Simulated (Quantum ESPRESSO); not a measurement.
# Ni3Se2 (R32) in Quantum ESPRESSO: reference runs

Aim: a first look at Ni3Se2 with PBE, on the cell as given and on a disturbed one.

All numbers are computed with Quantum ESPRESSO 7.5; they aren't measurements. Logs are shortened: lines on timing, memory, paths and dates and some standing lists are left out, and cuts for length are marked.

**1. The structure**

It takes space group R32 (No. 155, trigonal). The conventional cell has a = 6.030 Å, b = 6.030 Å, c = 7.260 Å, α = 90.00°, β = 90.00°, γ = 120.00°. Around Se (site symmetry 3) lie 6 Ni at 2.36 to 2.38 Å. Ni (site symmetry 2) is surrounded by 4 Se at 2.36 to 2.38 Å and 4 Ni at 2.57 to 2.61 Å.

**2. Single point, PBE, collinear spin, ferromagnetic start**

File pw.in:

```
&CONTROL
  calculation = 'scf'
  prefix = 'pwscf'
  outdir = './tmp'
  pseudo_dir = './pseudo'
  tprnfor = .true.
  tstress = .true.
  disk_io = 'nowf'
/
&SYSTEM
  ibrav = 0
  nat = 5
  ntyp = 2
  ecutwfc = 55
  ecutrho = 440
  nbnd = 47
  occupations = 'smearing'
  smearing = 'fd'
  degauss = 0.00367493
  nspin = 2
  starting_magnetization(1) = 0
  starting_magnetization(2) = 0.0556
/
&ELECTRONS
  conv_thr = 1d-09
  electron_maxstep = 120
  mixing_beta = 0.3
/
ATOMIC_SPECIES
Se    78.9710 Se_pbe_v1.uspp.F.UPF
Ni    58.6934 ni_pbe_v1.4.uspp.F.UPF
CELL_PARAMETERS angstrom
   3.0150907970    1.7407634833    2.4200351199
  -3.0150907970    1.7407634833    2.4200351199
   0.0000000000   -3.4815269665    2.4200351199
ATOMIC_POSITIONS crystal
Se     0.7500000000    0.7500000000    0.7500000000
Se     0.2500000000    0.2500000000    0.2500000000
Ni     0.2500000000    0.7500000000    0.5000000000
Ni     0.7500000000    0.5000000000    0.2500000000
Ni     0.5000000000    0.2500000000    0.7500000000
K_POINTS automatic
6 6 6 0 0 0
```

Potentials or basis: SSSP 1.3 efficiency PBE.

On the command line:

```console
$ OMP_NUM_THREADS=1 mpirun -n 2 pw.x -nk 2 -in pw.in > pw.out
```

pw.out:

```text
This program is part of the open-source Quantum ESPRESSO suite
     for quantum simulation of materials; please cite
         "P. Giannozzi et al., J. Phys.:Condens. Matter 21 395502 (2009);
         "P. Giannozzi et al., J. Phys.:Condens. Matter 29 465901 (2017);
         "P. Giannozzi et al., J. Chem. Phys. 152 154105 (2020);
     in publications or presentations arising from this work. More details at

     Message from routine setup:
     using ibrav=0 with symmetry is DISCOURAGED, use correct ibrav instead

     K-points division:     npool     =       2
     Subspace diagonalization in iterative solution of the eigenvalue problem:
     a serial algorithm will be used

     G-vector sticks info
     --------------------
     sticks:   dense  smooth     PW     G-vecs:    dense   smooth      PW
     Sum        2239    1117    337                80107    28263    4625

     Using Slab Decomposition

     bravais-lattice index     =            0
     lattice parameter (alat)  =       8.0124  a.u.
     unit-cell volume          =     514.2919 (a.u.)^3
     number of atoms/cell      =            5
     number of atomic types    =            2
     number of electrons       =        66.00
     number of Kohn-Sham states=           47
     kinetic-energy cutoff     =      55.0000  Ry
     charge density cutoff     =     440.0000  Ry
     scf convergence threshold =      1.0E-09
     mixing beta               =       0.3000
     number of iterations used =            8  plain     mixing
     Exchange-correlation=  SLA  PW   PBX  PBC
                           (   1   4   3   4   0   0   0)

     celldm(1)=   8.012439  celldm(2)=   0.000000  celldm(3)=   0.000000
     celldm(4)=   0.000000  celldm(5)=   0.000000  celldm(6)=   0.000000

     crystal axes: (cart. coord. in units of alat)
               a(1) = (   0.711106   0.410557   0.570763 )
               a(2) = (  -0.711106   0.410557   0.570763 )
               a(3) = (   0.000000  -0.821115   0.570763 )

     reciprocal axes: (cart. coord. in units 2 pi/alat)
               b(1) = (  0.703130  0.405952  0.584014 )
               b(2) = ( -0.703130  0.405952  0.584014 )
               b(3) = (  0.000000 -0.811904  0.584014 )

     PseudoPot. # 1 for Se read from file:
     Se_pbe_v1.uspp.F.UPF
     Pseudo is Ultrasoft + core correction, Zval =  6.0
     Generated by new atomic code, or converted to UPF format
     Using radial grid of  877 points,  6 beta functions with:
                l(1) =   0
                l(2) =   0
                l(3) =   1
                l(4) =   1
                l(5) =   2
                l(6) =   2
     Q(r) pseudized with  8 coefficients,  rinner =    1.300   1.300   1.300
                                                       1.300   1.300

     PseudoPot. # 2 for Ni read from file:
     ni_pbe_v1.4.uspp.F.UPF
     Pseudo is Ultrasoft + core correction, Zval = 18.0
     Generated by new atomic code, or converted to UPF format
     Using radial grid of  865 points,  6 beta functions with:
                l(1) =   0
                l(2) =   0
                l(3) =   1
                l(4) =   1
                l(5) =   2
                l(6) =   2
     Q(r) pseudized with 10 coefficients,  rinner =    0.980   0.980   0.980
                                                       0.980   0.980

     atomic species   valence    mass     pseudopotential
     Se                6.00    78.97100     Se( 1.00)
     Ni               18.00    58.69340     Ni( 1.00)

     Starting magnetic structure
     atomic species   magnetization
     Se              0.000
     Ni              0.056

      6 Sym. Ops. (no inversion) found

   Cartesian axes

     site n.     atom                  positions (alat units)
         1        Se     tau(   1) = (  -0.0000000   0.0000000   1.2842167  )
         2        Se     tau(   2) = (   0.0000000   0.0000000   0.4280722  )
         3        Ni     tau(   3) = (  -0.3555532   0.0000000   0.8561445  )
         4        Ni     tau(   4) = (   0.1777766   0.3079181   0.8561445  )
         5        Ni     tau(   5) = (   0.1777766  -0.3079181   0.8561445  )

     number of k points=    32  Fermi-Dirac smearing, width (Ry)=  0.0037
                       cart. coord. in units 2pi/alat
        k(    1) = (   0.0000000   0.0000000   0.0000000), wk =   0.0046296
        k(    2) = (   0.0000000  -0.1353174   0.0973356), wk =   0.0277778
        k(    3) = (   0.0000000  -0.2706348   0.1946712), wk =   0.0277778
        k(    4) = (  -0.0000000   0.4059521  -0.2920068), wk =   0.0138889
        k(    5) = (  -0.1171883  -0.0676587   0.1946712), wk =   0.0277778
        k(    6) = (  -0.1171883  -0.2029761   0.2920068), wk =   0.0555556
[... 24 lines left out ...]
        k(   31) = (   0.5859414   0.2029761  -0.2920068), wk =   0.0277778
        k(   32) = (  -0.0000000   0.0000000  -0.8760203), wk =   0.0046296

     Dense  grid:    80107 G-vectors     FFT dimensions: (  54,  54,  54)

     Smooth grid:    28263 G-vectors     FFT dimensions: (  40,  40,  40)

     Check: negative core charge=   -0.000006
     Generating pointlists ...
     new r_m :   0.2295 (alat units)  1.8392 (a.u.) for type    1
     new r_m :   0.2295 (alat units)  1.8392 (a.u.) for type    2

     Initial potential from superposition of free atoms

     starting charge      59.9999, renormalised to      66.0000
     Starting wfcs are   47 randomized atomic wfcs

     Self-consistent Calculation

     iteration #  1     ecut=    55.00 Ry     beta= 0.30
     Davidson diagonalization with overlap
     ethr =  1.00E-02,  avg # of iterations =  6.0

     total energy              =   -1072.94619481 Ry
     estimated scf accuracy    <     145.07733651 Ry

     total magnetization       =     0.61 Bohr mag/cell
     absolute magnetization    =     0.63 Bohr mag/cell
[... 158 lines left out ...]
     total magnetization       =     0.00 Bohr mag/cell
     absolute magnetization    =     0.00 Bohr mag/cell

     iteration # 18     ecut=    55.00 Ry     beta= 0.30
     Davidson diagonalization with overlap
     ethr =  2.10E-12,  avg # of iterations =  5.5

     Magnetic moment per site  (integrated on atomic sphere of radius R)
     atom   1 (R=0.230)  charge=  3.3538  magn=  0.0000
     atom   2 (R=0.230)  charge=  3.3538  magn=  0.0000
     atom   3 (R=0.230)  charge= 16.4557  magn=  0.0000
     atom   4 (R=0.230)  charge= 16.4557  magn=  0.0000
     atom   5 (R=0.230)  charge= 16.4557  magn=  0.0000

     End of self-consistent calculation

 ------ SPIN UP ------------

          k = 0.0000 0.0000 0.0000 (  3587 PWs)   bands (ev):

   -90.9562 -90.9461 -90.9461 -51.5194 -51.5194 -51.4684 -51.4643 -51.4224
   -51.4224 -51.1942 -51.1942 -51.1777  -3.2851  -1.5032   6.6060   6.6769
     6.6769   7.7472   7.7472   8.1394   9.1620  10.0957  10.0957  10.2628
    10.3099  10.3099  10.6396  10.6396  11.0756  11.2265  11.2265  11.6050
    13.4888  13.4888  13.8342  13.8573  14.0972  14.0972  19.7019  19.8001
    19.8001  20.7977  20.7977  23.1614  23.1614  23.6859  25.3372

          k = 0.0000-0.1353 0.0973 (  3555 PWs)   bands (ev):
[... 199 lines left out ...]
   -90.9527 -90.9497 -90.9459 -51.5367 -51.4955 -51.4725 -51.4638 -51.4256
   -51.4241 -51.1937 -51.1920 -51.1794  -2.1357  -2.0002   5.2888   5.4496
     7.0380   7.3145   7.7401   8.0077   9.5332   9.7928   9.9736  10.1827
    10.3554  10.4483  10.6551  10.7042  10.8916  10.9893  11.1503  11.3629
    11.5731  12.4170  13.0134  16.0345  16.2941  18.0684  18.4708  19.6482
    20.2355  21.4293  22.0436  23.1005  23.6913  24.5734  24.8895

          k = 0.4688-0.0000-0.2920 (  3540 PWs)   bands (ev):

   -90.9534 -90.9498 -90.9451 -51.5379 -51.4844 -51.4840 -51.4632 -51.4245
   -51.4239 -51.1942 -51.1923 -51.1788  -2.2904  -2.0798   5.7085   5.7469
     7.0638   7.1454   7.8621   7.9311   9.5317   9.7955  10.0883  10.1476
    10.3564  10.4529  10.5543  10.8227  10.9387  11.0542  11.2125  11.3673
    11.6880  12.7837  13.1087  16.4884  16.5606  17.1393  17.2230  19.5351
    19.8054  21.1544  21.3172  22.5456  22.8641  24.6121  24.6256

          k = 0.3516 0.2030-0.2920 (  3531 PWs)   bands (ev):

   -90.9530 -90.9498 -90.9455 -51.5384 -51.4845 -51.4825 -51.4636 -51.4247
   -51.4242 -51.1939 -51.1923 -51.1791  -2.3485  -1.8940   5.4669   5.7036
     6.7904   7.4472   7.7515   7.9023   9.5777   9.8676   9.9587  10.0604
    10.3790  10.5043  10.6108  10.7282  10.8903  11.0070  11.2022  11.5003
    11.7808  12.3297  13.0485  16.2747  16.4798  17.9604  18.1688  18.6979
    19.6949  21.2020  21.9961  22.3982  23.8917  24.6036  26.0766
[... 48 lines left out ...]
   -90.9498 -90.9498 -90.9487 -51.5407 -51.4805 -51.4805 -51.4658 -51.4258
   -51.4258 -51.1920 -51.1920 -51.1807  -1.8653  -1.8487   5.7947   6.1290
     6.1290   6.8976   6.8976   7.2403   9.5512   9.5512   9.8475  10.2417
    10.2417  10.4002  10.5351  10.5351  10.9110  10.9110  11.0892  11.4284
    11.4284  11.5896  11.7748  19.2591  19.2591  19.6355  20.2245  20.2804
    20.2804  22.8483  22.9993  24.1578  24.1578  24.3010  24.3010

 ------ SPIN DOWN ----------

          k = 0.0000 0.0000 0.0000 (  3587 PWs)   bands (ev):

   -90.9562 -90.9461 -90.9461 -51.5195 -51.5195 -51.4684 -51.4644 -51.4224
   -51.4224 -51.1942 -51.1942 -51.1776  -3.2851  -1.5032   6.6060   6.6770
     6.6770   7.7472   7.7472   8.1394   9.1620  10.0957  10.0957  10.2627
    10.3099  10.3099  10.6395  10.6395  11.0756  11.2265  11.2265  11.6050
    13.4888  13.4888  13.8342  13.8573  14.0972  14.0972  19.7019  19.8001
    19.8001  20.7977  20.7977  23.1614  23.1614  23.6858  25.3371

          k = 0.0000-0.1353 0.0973 (  3555 PWs)   bands (ev):
[... 199 lines left out ...]
   -90.9527 -90.9497 -90.9459 -51.5367 -51.4955 -51.4725 -51.4638 -51.4256
   -51.4241 -51.1937 -51.1920 -51.1793  -2.1357  -2.0002   5.2888   5.4496
     7.0380   7.3145   7.7401   8.0077   9.5332   9.7927   9.9736  10.1827
    10.3554  10.4483  10.6551  10.7042  10.8916  10.9893  11.1503  11.3629
    11.5731  12.4170  13.0134  16.0345  16.2941  18.0684  18.4708  19.6482
    20.2355  21.4293  22.0436  23.1005  23.6913  24.5734  24.8895

          k = 0.4688-0.0000-0.2920 (  3540 PWs)   bands (ev):

   -90.9534 -90.9498 -90.9451 -51.5379 -51.4844 -51.4840 -51.4632 -51.4245
   -51.4239 -51.1942 -51.1923 -51.1788  -2.2903  -2.0798   5.7085   5.7469
     7.0638   7.1454   7.8621   7.9311   9.5317   9.7955  10.0883  10.1476
    10.3564  10.4529  10.5543  10.8227  10.9387  11.0542  11.2125  11.3673
    11.6880  12.7837  13.1087  16.4884  16.5606  17.1393  17.2230  19.5351
    19.8054  21.1544  21.3172  22.5456  22.8641  24.6121  24.6256

          k = 0.3516 0.2030-0.2920 (  3531 PWs)   bands (ev):

   -90.9530 -90.9498 -90.9455 -51.5384 -51.4846 -51.4826 -51.4636 -51.4247
   -51.4242 -51.1939 -51.1922 -51.1791  -2.3485  -1.8939   5.4669   5.7036
     6.7904   7.4472   7.7515   7.9023   9.5777   9.8676   9.9587  10.0603
    10.3789  10.5043  10.6108  10.7281  10.8903  11.0070  11.2022  11.5003
    11.7808  12.3297  13.0485  16.2746  16.4798  17.9604  18.1688  18.6979
    19.6949  21.2020  21.9961  22.3982  23.8917  24.6036  26.0766
[... 48 lines left out ...]
   -90.9498 -90.9498 -90.9487 -51.5407 -51.4805 -51.4805 -51.4658 -51.4259
   -51.4259 -51.1920 -51.1920 -51.1807  -1.8653  -1.8487   5.7947   6.1290
     6.1290   6.8976   6.8976   7.2403   9.5512   9.5512   9.8475  10.2417
    10.2417  10.4002  10.5351  10.5351  10.9110  10.9110  11.0892  11.4284
    11.4284  11.5896  11.7748  19.2591  19.2591  19.6355  20.2245  20.2804
    20.2804  22.8483  22.9993  24.1578  24.1578  24.3010  24.3010

     the Fermi energy is    12.1928 ev

!    total energy              =   -1117.13672555 Ry
     estimated scf accuracy    <          4.6E-10 Ry
     smearing contrib. (-TS)   =      -0.00102372 Ry
     internal energy E=F+TS    =   -1117.13570184 Ry

     The total energy is F=E-TS. E is the sum of the following terms:
     one-electron contribution =    -840.96564289 Ry
     hartree contribution      =     452.65337301 Ry
     xc contribution           =    -166.42038657 Ry
     ewald contribution        =    -562.40304539 Ry

     total magnetization       =     0.00 Bohr mag/cell
     absolute magnetization    =     0.00 Bohr mag/cell

     convergence has been achieved in  18 iterations

     Forces acting on atoms (cartesian axes, Ry/au):

     atom    1 type  1   force =     0.00000000    0.00000000    0.01986663
     atom    2 type  1   force =     0.00000000    0.00000000   -0.01986663
     atom    3 type  2   force =    -0.00388130    0.00000000    0.00000000
     atom    4 type  2   force =     0.00194065    0.00336130   -0.00000000
     atom    5 type  2   force =     0.00194065   -0.00336130    0.00000000

     Total force =     0.028889     Total SCF correction =     0.000044

     Computing stress (Cartesian axis) and pressure

          total   stress  (Ry/bohr**3)                   (kbar)     P=       17.67
   0.00008241   0.00000000   0.00000000           12.12        0.00        0.00
  -0.00000000   0.00008241  -0.00000000           -0.00       12.12       -0.00
   0.00000000  -0.00000000   0.00019548            0.00       -0.00       28.76

=------------------------------------------------------------------------------=
   JOB DONE.
=------------------------------------------------------------------------------=
```

It took 2.1 min on 2 MPI ranks of Intel Xeon 6975P-C (Granite Rapids), shared host; peak memory 0.6 GiB.

What came out:

```
Free energy                                           : -15199.4195 eV
Pressure                                              : 1.8 GPa
Largest force                                         : 0.511 eV/Å
Band gap on the k mesh                                : none (metal or under the smearing width)
Net moment                                            : 0.00 μB per cell
Absolute moment                                       : 0.00 μB per cell
Valence electrons inside the program's atomic spheres : Se 3.35; Ni 16.46
```

Forces on the atoms (eV/Å):
```
Se   0.000  0.000  0.511
Se   0.000  0.000 -0.511
Ni  -0.100  0.000  0.000
Ni   0.050  0.086  0.000
Ni   0.050 -0.086  0.000
```

Caveat: the cell's inner coordinates are idealised or old, which leaves forces on the atoms. With open d or f shells a metallic result of PBE can be an artefact of self-interaction; +U or a hybrid may open a gap.

(Part 1 of 2 ends here.)
